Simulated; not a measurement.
Ge: the effect of target pressure

The system is Ge.

```xyz
2
Lattice="0.0000 2.8289 2.8289 2.8289 0.0000 2.8289 2.8289 2.8289 0.0000" Properties=species:S:1:pos:R:3 pbc="T T T"
Ge    4.2434    4.2434    4.2434
Ge    2.8289    2.8289    2.8289
```

Alike in all runs:

- Program: an electronic-structure code
- Task: relaxation of cell and atoms
- Functional: PBE
- Potentials or basis: built-in PAW
- Cutoff: 420 eV (not typed: the program's choice for these potentials)
- k mesh: 8 × 8 × 8
- Occupations: fermi-dirac, width 0.05 eV
- Spin: no spin polarisation

Each run relaxes the cell or the atoms first.

| target pressure | relaxed volume (Å³/atom) | gap on the mesh (eV) |
| --- | --- | --- |
| 0 GPa | 23.91 | none |
| 2 GPa | 23.17 | none |
| 5 GPa | ? | ? |
| 10 GPa | 21.07 | 0.41 |
| 20 GPa | 19.43 | 0.34 |
| 30 GPa | 18.27 | 0.22 |

Task: What does the run with target pressure 5 GPa give?

Result: Relaxed volume 22.24 Å³/atom; gap on the mesh 0.19 eV.

Worked out: In Murnaghan's law V^(-B') rises as a straight line in P. The other rows fit best with B' = 4.2, V0 = 23.91 Å³/atom and B0 = 60 GPa, which gives 22.26 Å³/atom at 5 GPa, against the run's 22.24.

Caveats: the plane-wave basis is chosen anew once the cell has moved, so the energies of steps on either side of that aren't comparable; the volume moved by over 15 % (some runs).

A k mesh can miss the band edges.

A gap of «none» marks a metal or a gap under the smearing width.

Timing: 6 timed runs behind this (PBE cell relaxation; inputs of 2 atoms) took 3.3 to 5.5 s of wall time each (median 4.3 s), on 2 threads of Arm Neoverse V1. Launch command: `dft run input.yaml --threads 2 --pin off --max-ram 5632MiB --backend cpu --events-out ev --progress --plain --runs-dir out`. The hosts were shared with other jobs. The program was a development build.
